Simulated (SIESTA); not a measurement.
**TiRh: equation of state with LDA**

Crystal: TiRh.

```
Rh Ti
1.0
     3.11520    0.00000    0.00000
     0.00000    3.11520    0.00000
     0.00000    0.00000    3.11520
Rh Ti
1 1
Direct
  0.00000 0.00000 0.00000
  0.50000 0.50000 0.50000
```

The cell comes from a database or a generator and needn't be the stable form of this composition.

- Program: SIESTA 5.4.2
- Task: equation of state
- Functional: LDA
- Potentials or basis: PseudoDojo 0.4 standard (LDA files)
- Basis: DZP (energy shift 0.003 Ry; two zetas on semicore shells)
- Grid cutoff: 800 Ry
- Energy shift: 0.003 Ry
- k mesh: 9 × 9 × 9
- Occupations: fermi-dirac, width 0.05 eV
- Spin: no spin polarisation

* Equilibrium volume: 14.21 Å³/atom (rough: see the caveat)
* Bulk modulus: 229 GPa (rough)

Energy against volume, from the lowest point:
```tsv
volume (Å³/atom)	energy (meV/atom)
14.209	0.00
14.511	4.50
14.813	17.17
15.116	37.07
15.418	63.20
15.720	95.11
16.023	131.91
```

All runs of the series together: 9.1 min on 1 thread of Arm Neoverse V2 (shared host).

Caveat: the minimum lies near or beyond the end of the volumes run; the basis of atomic orbitals isn't converged, which shifts pressures, moduli and gaps.
